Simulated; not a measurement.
**NbP2: a faulty run and its cure**

Someone meant to compute NbP2 with PBE, plane waves and PAW and wrote this input.

```yaml
crystal:
  lattice:
    - [4.4440017392, -1.6518649596, 0.0]
    - [4.4440017392, 1.6518649596, 0.0]
    - [-3.6822424675, 0.0, 6.6228937678]
  atoms:
    - { symbol: Nb, position: [0.84014981, 0.84014981, 0.79883344] }
    - { symbol: Nb, position: [0.15985019, 0.15985019, 0.20116656] }
    - { symbol: P, position: [0.59729157, 0.59729157, 0.90151873] }
    - { symbol: P, position: [0.40270843, 0.40270843, 0.09848127] }
    - { symbol: P, position: [0.13267672, 0.13267672, 0.52639047] }
    - { symbol: P, position: [0.86732328, 0.86732328, 0.47360953] }
basis:
  ecutwfc: 420
kpoints:
  mp_grid: { grid: [1, 1, 1] }
hamiltonian:
  xc: pbe
scf:
  occupations: { method: gaussian, width: 0.1 }
output:
  forces: true
  stress: true
  eigenvalues: true
```

Command:

```bash
dft run input.yaml --threads 1 --pin off --max-ram 2560MiB --backend cpu --events-out ev --progress --plain --runs-dir out
```

Output, shortened (HF is the Harris–Foulkes energy, dr2 the density residual in eV):

```text
Pseudopotential: Nb, paw, valence charge 13, recommended cutoff 420 eV (normal)
Pseudopotential: P, paw, valence charge 5, recommended cutoff 420 eV (normal)
Crystal: 6 atoms, lattice volume = 97.236 Å³
Basis set: ecut = 420 eV, 1899 PW (Γ), exchange–correlation on 64×64×108 points (8 copies of the dense FFT grid, shifted against one another)
Bands: 29, of which v1, the nominal top of the filled ones, is band 23 counted from 1 (22 counted from 0)
Symmetry: 4 space group operations
Space group: C2/m (ITA 12), of the structure as read, at distance tolerance 4.6e-5 Å
k-points: 1
Initial density: superposition of atomic densities, corrected by the library's trained network
SCF iter   1: HF=-12127.079830 eV  Δρ=4.65e-2  dr2=3.97e0
SCF iter   2: HF=-12126.405859 eV  Δρ=2.50e-2  dr2=9.81e-1
SCF iter   3: HF=-12126.186452 eV  Δρ=5.21e-3  dr2=3.00e-2
SCF iter   4: HF=-12126.188142 eV  Δρ=1.22e-3  dr2=1.61e-3
automatic band count: iteration 4 solves 28 bands in place of 29: the levels show a gap, and the empty bands left out lie too high to hold charge; the band table lists the bands solved (type scf.n_extra_bands for more)
SCF iter   5: HF=-12126.189050 eV  Δρ=2.93e-4  dr2=1.11e-4
SCF iter   6: HF=-12126.189162 eV  Δρ=7.27e-5  dr2=5.92e-6
SCF iter   7: HF=-12126.189172 eV  Δρ=1.67e-5  dr2=3.60e-7
SCF iter   8: F=-12126.189172 eV  HF=-12126.189172 eV  Δρ=3.42e-6  dr2=1.42e-8
SCF 1 converged in 8 iterations: F = -12126.189172 eV  dr2 = 1.42e-8
SCF converged after 8 iterations
Free energy (F): -12126.189172 eV
E sigma→0 (E₀):  -12126.189172 eV
Fermi energy:    12.988539 eV
--- Forces (eV/Å), atoms counted from 1 ---
  atom   1  Nb     2.72372168     0.00000000    -0.72442051
  atom   2  Nb    -2.72372168     0.00000000     0.72442051
  atom   3  P      0.25187126     0.00000000     1.45669140
  atom   4  P     -0.25187126     0.00000000    -1.45669140
  atom   5  P      3.33853801     0.00000000     1.78480906
  atom   6  P     -3.33853801     0.00000000    -1.78480906
--- Stress (GPa, compression-positive) ---
       -4.616137       0.000000       0.078404
        0.000000      13.405896       0.000000
        0.078404       0.000000      10.954643
  P = ⅓ Tr σ = 6.5815 GPa (65.815 kbar)
```

Problem. Which fault does the input hold?
A. Spin-orbit coupling without non-collinear spin
B. An atom left out of the cell, with fixed occupations
C. Starting moments far too small
D. An unconverged density accepted at the iteration limit
E. One k-point for a metal

Solution. E. One point can't sample a Fermi surface. The cure is a converged mesh.

Fix:

```diff
 kpoints:
-  mp_grid: { grid: [1, 1, 1] }
+  mp_grid: { grid: [12, 12, 6] }
```

Result of the mended run: a pressure of -0.72 GPa, a largest force of 0.225 eV/Å, no gap. The faulty run's energy lay 907 meV per atom higher.

The mended run took 14 s on 1 thread of AMD EPYC 9R45 (Zen 5) (shared host), peak memory 0.74 GiB.